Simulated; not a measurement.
Set up this calculation, as the native input.

```yaml
Task: band structure
Functional: r2SCAN
Potentials_or_basis: built-in PAW
Cutoff: "500 eV (not typed: the program's choice for these potentials)"
k_mesh: 7 × 7 × 9
Occupations: fermi-dirac, width 0.05 eV
Spin: no spin polarisation
Path: "[[\"G\", \"X\", \"M\", \"G\", \"Z\", \"R\", \"A\", \"Z\"], [\"X\", \"R\"], [\"M\", \"A\"]]"
Points_for_each_segment_of_the_path: 14
```

Crystal: CaF2.

```
Ca F
1.0
     3.74957    0.00000    0.00000
     0.00000    3.74957    0.00000
     0.00000    0.00000    3.02289
Ca F
1 2
Direct
  0.00000 0.00000 0.50000
  0.50000 0.00000 0.00000
  0.00000 0.50000 0.00000
```

The cell comes from a database or a generator and needn't be the stable form of this composition.

These files were run (other wordings do the same):

input.yaml

```yaml
crystal:
  lattice:
    - [3.749573, 0.0, 0.0]
    - [0.0, 3.749573, 0.0]
    - [0.0, 0.0, 3.022894]
  atoms:
    - { symbol: Ca, position: [0.0, 0.0, 0.5] }
    - { symbol: F, position: [0.5, 0.0, 0.0] }
    - { symbol: F, position: [0.0, 0.5, 0.0] }
hamiltonian:
  xc: r2scan
  pseudopotentials: { kind: paw }
kpoints:
  mp_grid: { grid: [7, 7, 9] }
  band_path:
    path:
      - [[0.0, 0.0, 0.0], [0.0, 0.5, 0.0], [0.5, 0.5, 0.0], [0.0, 0.0, 0.0], [0.0, 0.0, 0.5], [0.0, 0.5, 0.5], [0.5, 0.5, 0.5], [0.0, 0.0, 0.5]]
      - [[0.0, 0.5, 0.0], [0.0, 0.5, 0.5]]
      - [[0.5, 0.5, 0.0], [0.5, 0.5, 0.5]]
    npoints: 14
scf:
  occupations: { method: fermi_dirac, width: 0.05 }
  n_extra_bands: 7
output:
  forces: true
  stress: true
  eigenvalues: true
  fatbands: true
```

Potentials or basis: built-in PAW.

The run is started by

```console
$ dft run input.yaml --threads 2 --pin off --max-ram 5632MiB --backend cpu --events-out ev --progress --plain --runs-dir out
```

It gave:

```yaml
Pressure: -3.3 GPa
Band_gap_on_the_k_mesh: 5.87 eV, indirect (least direct gap 6.40 eV)
Band_gap_along_the_path: 5.81 eV, indirect (least direct gap 6.40 eV)
```

Caveat: the k mesh misses the band edges, so the gap on the mesh is wider than the one along the path; the PAW data sets come from PBE, with cores solved anew for the run's functional, which leaves a small shift of forces and pressure.

Wall time 7.5 s on 2 threads of Intel(R) Xeon(R) Processor @ 2.70GHz (shared host), peak memory 0.44 GiB.
